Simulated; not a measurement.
Starting structure of a cell relaxation (symmetry kept):

```
CELL_PARAMETERS angstrom
-2.83380 2.83380 5.65730
2.83380 -2.83380 5.65730
2.83380 2.83380 -5.65730
ATOMIC_POSITIONS crystal
Co 0.00000 0.00000 0.00000
Cu 0.75000 0.25000 0.50000
Cu 0.25000 0.75000 0.50000
Sn 0.50000 0.50000 0.00000
Se 0.37020 0.37020 0.47880
Se 0.62980 0.10860 0.00000
Se 0.89140 0.89140 0.52120
Se 0.10860 0.62980 0.00000
```

Level of theory: DFT PBE, scalar-relativistic, plane waves, PAW.

Cutoff 420 eV; k points 10×10×10 on the computed 8-atom cell (Γ-centred); Gaussian smearing, width 0.10 eV; collinear spin from starting moments 2.28 0 0 0 0 0 0 0 μB.

Question: What does it relax to?

Answer: The volume increases by 0.41 Å³/atom to 23.13 Å³/atom, and the energy falls by 16.4 meV/atom. The cell ends with a moment of 2.64 μB (only this magnetic start was tried). Final structure:
```cif
data_structure
_symmetry_space_group_name_H-M 'I-42m'
_symmetry_Int_Tables_number 121
_cell_length_a 5.7232
_cell_length_b 5.7232
_cell_length_c 11.2962
_cell_angle_alpha 90.000
_cell_angle_beta 90.000
_cell_angle_gamma 90.000
_cell_volume 370.00
loop_
_atom_site_label
_atom_site_type_symbol
_atom_site_symmetry_multiplicity
_atom_site_Wyckoff_symbol
_atom_site_fract_x
_atom_site_fract_y
_atom_site_fract_z
_atom_site_occupancy
Co1 Co 2 a 0.00000 0.00000 0.00000 1
Cu1 Cu 4 d 0.00000 0.50000 0.25000 1
Sn1 Sn 2 b 0.50000 0.50000 0.00000 1
Se1 Se 8 i 0.22801 0.22801 0.13279 1
```

Course of the relaxation (steps run on the plane waves of an earlier cell, and the basis is chosen afresh near the end, so energy and pressure can step there; trial steps that raised the energy were taken back; energies are free energies):

| step | E − E_final (meV/atom) | largest force component (eV/Å) | P (GPa) | V (Å³/atom) |
| --- | --- | --- | --- | --- |
| 1 | 16.4 | 0.436 | 1.67 | 22.72 |
| 2 | 1.8 | 0.140 | -0.61 | 23.37 |
| 3 | 0.1 | 0.003 | -0.03 | 23.14 |
| 4 | 0.1 | 0.002 | 0.00 | 23.13 |
| 5 | 0.0 | 0.002 | -0.01 | 23.13 |

The cell holds one magnetic atom, so it can only be ferromagnetic; an antiferromagnetic order may lie lower.

Timing: a run of the PBE cell relaxation behind this (8 atoms in its input) took 28 min of wall time on 2 threads of Arm Neoverse V1, with a peak memory of 2.1 GiB. Launch command: `dft run input.yaml --threads 2 --pin off --max-ram 5120MiB --backend cpu --events-out ev --progress --plain --runs-dir out`. The host was shared with other jobs. The program was a development build.
